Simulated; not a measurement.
**LaAg: the effect of target pressure**

LaAg:

```xyz
2
Lattice="3.7600 0.0000 0.0000 0.0000 3.7600 0.0000 0.0000 0.0000 3.7600" Properties=species:S:1:pos:R:3 pbc="T T T"
La    1.8800    1.8800    1.8800
Ag    0.0000    0.0000    0.0000
```

Alike in all runs:

- Program: an electronic-structure code
- Task: relaxation of cell and atoms
- Functional: PBEsol
- Potentials or basis: built-in PAW
- Cutoff: 420 eV (not typed: the program's choice for these potentials)
- k mesh: 7 × 7 × 7
- Occupations: fermi-dirac, width 0.05 eV
- Spin: no spin polarisation

Each run relaxes the cell or the atoms first.

```csv
target pressure,relaxed volume (Å³/atom)
0 GPa,26.40
2 GPa,25.56
5 GPa,?
10 GPa,23.16
20 GPa,21.22
30 GPa,19.87
```

Question: What does the run with target pressure 5 GPa give?

Answer: Relaxed volume 24.53 Å³/atom.

Worked out: In Murnaghan's law V^(-B') rises as a straight line in P. The other rows fit best with B' = 3.8, V0 = 26.40 Å³/atom and B0 = 59 GPa, which gives 24.52 Å³/atom at 5 GPa, against the run's 24.53.

Caveats: the plane-wave basis is chosen anew once the cell has moved, so the energies of steps on either side of that aren't comparable; the PAW data sets come from PBE, with cores solved anew for the run's functional, which leaves a small shift of forces and pressure; the volume moved by over 15 % (some runs).

Run times: 6 timed runs behind this (PBEsol cell relaxation; inputs of 2 atoms) took 3.6 to 5.6 s of wall time each (median 4.6 s), on 2 threads of Arm Neoverse V1. Launch command: `dft run input.yaml --threads 2 --pin off --max-ram 5632MiB --backend cpu --events-out ev --progress --plain --runs-dir out`. The hosts were shared, so the times are rough. The program was a development build.
